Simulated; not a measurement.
**Al$_{2}$Ru: a faulty run and its cure**

The input below was meant for crystalline Al$_{2}$Ru, with PBEsol, plane waves and PAW.

```yaml
crystal:
  lattice:
    - [0.0, 2.1113302386, 2.323894066]
    - [1.2448754997, 0.0, 2.323894066]
    - [1.2448754997, 2.1113302386, 0.0]
  atoms:
    - { symbol: Al, position: [0.07906103, 0.42093897, 0.07906103] }
    - { symbol: Al, position: [0.42093897, 0.07906103, 0.42093897] }
    - { symbol: Al, position: [0.17093897, 0.82906103, 0.17093897] }
    - { symbol: Al, position: [0.82906103, 0.17093897, 0.82906103] }
    - { symbol: Ru, position: [0.75, 0.75, 0.75] }
    - { symbol: Ru, position: [0.5, 0.5, 0.5] }
basis:
  ecutwfc: 420
kpoints:
  mp_grid: { grid: [10, 10, 10] }
hamiltonian:
  xc: pbesol
scf:
  occupations: { method: gaussian, width: 0.1 }
  max_iter: 99
output:
  forces: true
  stress: true
  eigenvalues: true
```

Command:

```bash
dft run input.yaml --threads 1 --pin off --max-ram 2560MiB --backend cpu --events-out ev --progress --plain --runs-dir out
```

From the log (HF is the Harris–Foulkes energy, dr2 the density residual in eV):

```text
Pseudopotential: Al, paw, valence charge 3, recommended cutoff 420 eV (normal)
Pseudopotential: Ru, paw, valence charge 16, recommended cutoff 420 eV (normal)
Crystal: 6 atoms, lattice volume = 12.216 Å³
Basis set: ecut = 420 eV, 237 PW (Γ), exchange–correlation on 48×36×36 points (8 copies of the dense FFT grid, shifted against one another)
Bands: 28, of which v1, the nominal top of the filled ones, is band 22 counted from 1 (21 counted from 0)
Symmetry: 8 space group operations
Space group: Fddd (ITA 70), of the structure as read, at distance tolerance 2.3e-5 Å
k-points: 171 of 1000
PAW frozen core: Al, regenerated for the run's functional, and the local potential with it (the file was generated under x = pbe(κ = 0.804, μ = 0.2195), c = pbe(β = 0.0667))
PAW frozen core: Ru, regenerated for the run's functional, and the local potential with it (the file was generated under x = pbe(κ = 0.804, μ = 0.2195), c = pbe(β = 0.0667))
Initial density: superposition of atomic densities, corrected by the library's trained network
SCF iter   1: HF=-13128.252480 eV  Δρ=5.61e-1  dr2=1.10e1
SCF iter   2: HF=-13135.687481 eV  Δρ=1.17e-1  dr2=6.16e-1
SCF iter   3: HF=-13135.358296 eV  Δρ=3.05e-2  dr2=5.27e-2
SCF iter   4: HF=-13135.352774 eV  Δρ=7.12e-3  dr2=2.22e-3
SCF iter   5: HF=-13135.352896 eV  Δρ=2.32e-3  dr2=2.12e-4
SCF iter   6: HF=-13135.353057 eV  Δρ=6.14e-4  dr2=1.17e-5
SCF iter   7: HF=-13135.353075 eV  Δρ=8.53e-5  dr2=1.91e-7
SCF iter   8: F=-13135.353076 eV  HF=-13135.353076 eV  Δρ=6.00e-6  dr2=1.17e-9
Error: refused after 8 iterations: one_centre_occupation = 4.53e0 (threshold 2.00e0); read on the Al atom at site 3 (counted from 0), in its partial waves of l = 2. The loop had accepted its state. The figure is how many electrons the atom's PAW partial-wave expansion lays in one spin orbital inside its sphere …
```

Problem. Why did this happen?

Solution. The fault is lattice vectors converted from bohr twice. Every length is 0.529 of its true value, so the cell is crushed to 15 % of its volume. The cure is the vectors in angstrom.

Mended input, as a difference (which also takes the smearing and iteration limit of the reference run):

```diff
 crystal:
   lattice:
-    - [0.0, 2.1113302386, 2.323894066]
-    - [1.2448754997, 0.0, 2.323894066]
-    - [1.2448754997, 2.1113302386, 0.0]
+    - [0.0, 3.9898374997, 4.3915250777]
+    - [2.3524746913, 0.0, 4.3915250777]
+    - [2.3524746913, 3.9898374997, 0.0]
 scf:
-  occupations: { method: gaussian, width: 0.1 }
-  max_iter: 99
+  occupations: { method: gaussian, width: 0.01 }
```

The mended run converges, with a pressure of -0.53 GPa, a largest force of 0.015 eV/Å, a gap on the mesh of 0.08 eV.

The mended run took 25 s on 1 thread of Intel(R) Xeon(R) Processor @ 2.70GHz, on a shared host, peak memory 0.57 GiB.